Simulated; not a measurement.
## Compressing CdAu: a fit and a missing row

CdAu, Pm-3m, a = 3.388 Å. The structure is a COD entry; whether it is the stable form wasn't checked. The program: PBE, PAW, 420 eV, Γ-centred 12×12×12 mesh on 2 atoms, Gaussian smearing 0.10 eV; no spin polarisation. Symmetry fixes shape and atoms, so the cell is only scaled; pressure is positive in compression.

```
V (Å³/atom) P (GPa)
     17.115        ?
     17.699    11.31
     18.282     6.74
     18.865     3.02
     19.449    -0.02
     20.032    -2.50
     20.616    -4.52
     21.394    -6.63
```

Problem. Take V0 = 19.449 Å³/atom, count pressures from its P0 = -0.02 GPa, fit the third-order Birch–Murnaghan form to the other rows, and predict the missing pressure.

Solution. With the Eulerian strain f = ½[(V0/V)^(2/3) − 1] and y = (P − P0)/[3f(1 + 2f)^(5/2)], the form is the line y = B0 + 1.5 B0 (B0′ − 4) f. Rows (f, y): 0.03244, 99.5; 0.02106, 96.5; 0.01027, 93.8; -0.00975, 89.1; -0.01905, 86.8; -0.03078, 83.9. Means f = 0.0006983, y = 91.600; Σ(Δf)² = 0.003004, ΣΔfΔy = 0.7349; the slope is their ratio. y = 91.43 + 244.7 f GPa, so B0 = 91.4 GPa and B0′ = 4 + 2 × (244.7)/(3 × 91.43) = 5.78. At V = 17.115, f = 0.04448, y = 102.31 and P = 16.87 GPa. The run gave 16.90 GPa, so the fit is 0.03 GPa too low, a small miss on the scale of the series.

Spin–orbit coupling is left out, which can shift energies with elements as heavy as these.

Wall-clock times with 2 atoms in the input, where recorded: PBE single point (7 runs), 3.6 to 5 s each on one thread (processor not recorded); PBE cell relaxation, 9.3 s on 2 threads of Arm Neoverse V2. Each time covers all that its run computed. Some hosts were shared with other jobs. The program was a development build.
